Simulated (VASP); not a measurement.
MnH4Br2O2:

```
CELL_PARAMETERS angstrom
4.02235 -4.46040 0.00000
4.02235 4.46040 0.00000
-0.71611 0.00000 3.89843
ATOMIC_POSITIONS crystal
Br 0.24137 0.24137 0.57657
Br 0.75863 0.75863 0.42343
Mn 0.00000 0.00000 0.00000
O 0.24199 0.75801 0.00000
O 0.75801 0.24199 0.00000
H 0.77449 0.38998 0.14434
H 0.61002 0.22551 0.85566
H 0.38998 0.77449 0.14434
H 0.22551 0.61002 0.85566
```

The cell comes from a database or a generator and needn't be the stable form of this composition.

* Program: VASP 6.6.1
* Task: single point
* Functional: PBE
* Potentials or basis: VASP PAW PBE potentials, release 64 (Br, Mn_pv, O, H)
* Cutoff: 520 eV
* k mesh: 5 × 5 × 7
* Occupations: fermi-dirac, width 0.05 eV
* Spin: collinear spin, ferromagnetic start
* Starting moments: [0.0, 0.0, 4.0, 0.0, 0.0, 0.0, 0.0, 0.0, 0.0] μB

On this cell: pressure -0.6 GPa; largest force 0.144 eV/Å; net moment 5.00 μB per cell; site moments Br +0.06; Mn +4.48; O +0.03; H +0.00 μB; band gap on the k mesh 1.92 eV, direct.

The same run follows on a disturbed copy (atoms moved at random, drawn with an rms of 0.05 Å):

```xyz
9
Lattice="4.0223 -4.4604 0.0000 4.0223 4.4604 0.0000 -0.7161 0.0000 3.8984" Properties=species:S:1:pos:R:3 pbc="T T T"
Br    1.5360   -0.0401    2.2888
Br    5.8033   -0.0225    1.6134
Mn    0.0063   -0.0003   -0.0283
O     4.0404    2.3234   -0.0076
O     4.0300   -2.3271    0.0162
H     4.5036   -1.7336    0.5404
H     2.8145   -1.7650    3.2930
H     4.6107    1.6942    0.5480
H     2.7419    1.7363    3.3154
```

**Question.** What changes?

**Answer.** The energy moves by +15.7 meV/atom; pressure 0.3 GPa; largest force 3.473 eV/Å; net moment 5.00 μB per cell; site moments Br +0.06; Mn +4.48; O +0.03; H +0.00 μB; band gap on the k mesh 1.93 eV, indirect (least direct gap 1.95 eV).

Forces in eV/Å, atoms in the order of the input:
```
Br  -0.120  0.092 -0.085
Br   0.147  0.087  0.056
Mn   0.062 -0.151  0.075
O    0.053 -1.102  0.062
O   -1.581 -2.166 -1.771
H    1.947  1.937  2.126
H   -0.416  0.114 -0.398
H   -0.570  0.711 -0.534
H    0.478  0.478  0.468
```

Stress tensor (GPa, compression positive):
```
0.15 1.25 0.37
1.25 0.38 1.25
0.37 1.25 0.27
```

Caveats: an odd mesh through Γ misses points on the zone boundary, where band edges often lie; a cell with one magnetic atom can't hold antiferromagnetic order, which such compounds often take.

Of two timed runs behind this (PBE single point; inputs of 9 atoms), the shorter needed 7.2 min of wall time and the longer 12 min, on one MPI rank of Intel Xeon Platinum 8488C (Sapphire Rapids). Launch command: `mpirun -np 1 vasp_std > vasp.out`. The hosts were shared with other jobs, which can slow a run.
